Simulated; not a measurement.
**Cs2TiBr6 (vacancy-ordered double perovskite) from LDA to hybrids**

From the experimental literature:
- lattice constant a: 10.65 Å (cubic lattice parameter; powder XRD, Bragg's law; powder; From Bragg's law on powder peak position, apparently the (222) reflection, not a full refinement; “Enhancing Stability of Microwave‐Synthesized Cs2SnxTi1‐xBr6 Perovskite by Cation Mixing”, 2024, pmc:12051252)
- band gap: 1.81 eV (optical gap from Tauc plot; optical absorption, Tauc plot; powder; Tauc-plot optical gap of powder; “Enhancing Stability of Microwave‐Synthesized Cs2SnxTi1‐xBr6 Perovskite by Cation Mixing”, 2024, pmc:12051252)

The calculated numbers come from a PAW code. The values are computed, non-magnetic.

The cell is Cs2TiBr6 built on the vacancy-ordered double perovskite prototype; cell and atoms were relaxed with r2SCAN. Cs has 12 Br at 3.83 Å; Ti has 6 Br at 2.52 Å; Br has 1 Ti at 2.52 Å and 4 Cs at 3.83 Å.

Space group Fm-3m (No. 225). a = 10.830 Å, b = 10.830 Å, c = 10.830 Å, α = 90.00°, β = 90.00°, γ = 90.00°
```json
{"atom": "Cs", "site": "8c", "symmetry": "-43m", "x": "0.2500", "y": "0.7500", "z": "0.7500"}
{"atom": "Ti", "site": "4a", "symmetry": "m-3m", "x": "0.0000", "y": "0.0000", "z": "0.0000"}
{"atom": "Br", "site": "24e", "symmetry": "4m.m", "x": "0.7669", "y": "0.0000", "z": "0.0000"}
```

Relaxed lattice by functional, symmetry kept:
```tsv
functional	k mesh	a (Å)	volume (Å³/atom)
PBE	4×4×4	11.077	37.76
r2SCAN	4×4×4	10.830	35.28
PBEsol	4×4×4	10.635	33.41
LDA	4×4×4	10.305	30.39
```

On this one geometry the levels give:
```csv
level,k mesh,gap (eV),kind,edges,least direct gap (eV),rough cost
LDA,4×4×4,1.47,indirect,Γ → X,1.49,14 core-seconds
PBE,4×4×4,1.58,indirect,Γ → X,1.60,30 core-seconds
PBE+SOC,4×4×4,1.49,indirect,Γ → X,1.56,2.7 core-minutes
r2SCAN,4×4×4,1.85,indirect,Γ → X,1.87,28 core-seconds
r2SCANh,2×2×2,2.57,indirect,Γ → X,2.59,6 core-minutes
HSE06,2×2×2,2.76,indirect,Γ → X,2.78,4 core-minutes
DDH-PBE0,2×2×2,3.62,indirect,Γ → X,3.64,6 core-minutes
PBE0,2×2×2,3.50,indirect,Γ → X,3.52,4 core-minutes
```
PBE: smearing of 0.02 eV; the others have fixed occupations.
Wave cutoffs: 420 eV, 500 eV (r2SCAN, r2SCANh).
Costs come from shared machines and give only the order; PBE's includes the band path. The runs had 4 threads of Arm Neoverse V1 (shared host).

The HSE06 gap is indirect, 2.76 eV (Γ to X), below the direct gap of 2.78 eV at X. Spin-orbit coupling changes the PBE gap by -0.09 eV, to 1.49 eV.

r2SCAN covers 23 % of the step from PBE to HSE06, while HSE06 needs about 8 times r2SCAN's cost (on a coarser mesh). Spin-orbit coupling moves the least or the direct gap by up to 0.09 eV, so it is at the margin where a tenth of an eV counts. Direct and least gap lie within 0.04 eV at some levels, so the kind of gap isn't settled.

Comparison with experiment:
- Lattice constant a, measured 10.65 Å: PBE 11.077 (+4.0 %), r2SCAN 10.830 (+1.7 %), PBEsol 10.635 (-0.1 %), LDA 10.305 (-3.2 %).
- Gap, measured 1.81 eV (optical): LDA 1.47 (-0.34), PBE 1.58 (-0.23), PBE+SOC 1.49 (-0.32), r2SCAN 1.85 (+0.04), r2SCANh 2.57 (+0.76), HSE06 2.76 (+0.95), DDH-PBE0 3.62 (+1.81), PBE0 3.50 (+1.69) eV.
The calculated lattice is static; the measured one holds thermal expansion and zero-point motion. Measured gaps include zero-point and thermal shifts, optical ones also the exciton binding, and spin-orbit coupling, which only the levels marked +SOC hold. Reports marked as nanostructured, strained, doped, implanted or mixed samples, and transport gaps, were set aside.

The meshes of the hybrids are coarse, so their gaps aren't converged to the digits shown.
